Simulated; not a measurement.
A plane-wave DFT run (scalar-relativistic PAW potentials unless the input names others): input and command.

```yaml
crystal:
  lattice:
    - [4.4891981649, 0.0, 0.0]
    - [0.0, 4.4891981649, 0.0]
    - [0.0, 0.0, 3.7724710369]
  atoms:
    - { symbol: Cu, position: [0.0, 0.0, 0.0] }
    - { symbol: Cl, position: [0.5, 0.0, 0.0] }
    - { symbol: Cl, position: [0.0, 0.5, 0.0] }
basis:
  ecutwfc: 420
kpoints:
  mp_grid: { grid: [10, 10, 10] }
hamiltonian:
  xc: pbe
  dispersion: d3bj
scf:
  occupations: { method: fermi_dirac, width: 0.3 }
  n_extra_bands: 0
  max_iter: 60
output:
  forces: true
  eigenvalues: true
  stress: true
```

```bash
dft run input.yaml --threads 1 --pin off --max-ram 2560MiB --backend cpu --events-out ev --progress --plain --runs-dir out
```

What is wrong with this input?

The program refuses it, because of too few bands (scf.n_extra_bands: not typed → 0). Also changed, but not at fault: scf.occupations: {"method": "gaussian", "width": 0.1} → {"method": "fermi_dirac", "width": 0.3}. With the sound run's settings it is accepted.

Abridged log:
```
Error: inconsistent input (scf.n_extra_bands, scf.occupations.method): n_bands = 17 leaves no empty band above the 17 bands per channel that the deck's 33 electrons occupy, and the occupations search for the Fermi level (a smearing at a finite width, or tetrahedra): a level found among occupied bands alone can fill a metal as an insulator; raise scf.n_extra_bands until at least 18 bands are solved (omitted, it auto-derives to 23) (see scf.n_extra_bands in the input reference)
```